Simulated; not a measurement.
Runs of the program on CaMn2P2. The structure is trigonal, space group P-3m1 (No. 164). Conventional cell: a = 3.795 Å, b = 3.795 Å, c = 6.782 Å, α = 90.00°, β = 90.00°, γ = 120.00°. Around Mn (site symmetry 3m) lie 4 P at 2.27 to 2.30 Å. Ca (site symmetry -3m) has 6 P at 2.91 Å as nearest neighbours. P (site symmetry 3m) is surrounded by 4 Mn at 2.27 to 2.30 Å. The cell is a database's computed one.

```tsv
task	level	cell	smearing	points for each segment of the path	gap on the mesh (eV)	pressure (GPa)	moment (μB)	relaxed volume (Å³/atom)	largest force (eV/Å)
single point	PBE	as given	gaussian 0.011 eV	-	none	-0.5	3.89	-	0.05
band structure	PBE	as given	fermi-dirac 0.05 eV	14	none	-0.5	3.89	-	0.06
relaxation of cell and atoms	PBE+D3(BJ)	relaxed	fermi-dirac 0.05 eV	-	-	0.0	(b)	16.16	-
relaxation of cell and atoms	PBEsol+D3(BJ)	relaxed	fermi-dirac 0.05 eV	-	none	0.0	3.26	(a)	-
```

Alike in all rows: potentials or basis built-in PAW; spin collinear, ferromagnetic start; k mesh 8 × 8 × 4; cutoff (eV) 420.

Fill in the values left out.

(a) 15.56; (b) 3.59.

Caveats: only a ferromagnetic start was run, and an antiferromagnetic order may lie lower in energy; the plane-wave basis is chosen anew once the cell has moved, so the energies of steps on either side of that aren't comparable (some runs); pairwise dispersion overbinds metals, which lowers pressure and volume (some runs); the PAW data sets come from PBE, with cores solved anew for the run's functional, which leaves a small shift of forces and pressure (some runs).

A gap of «none» marks a metal or a gap under the smearing width.

Wall time of the runs with 5 atoms in the input: PBE single point, 34 s; PBE band structure, 60 s; PBE+D3(BJ) cell relaxation, 98 s; PBEsol+D3(BJ) cell relaxation, 3.2 min. They ran on 2 threads of Intel Xeon at 2.5 GHz (Skylake/Cascade Lake). Launch command: `dft run input.yaml --threads 2 --pin off --max-ram 5632MiB --backend cpu --events-out ev --progress --plain --runs-dir out`. Each time covers all that its run computed. The hosts were shared, so the times are rough. The program was a development build.
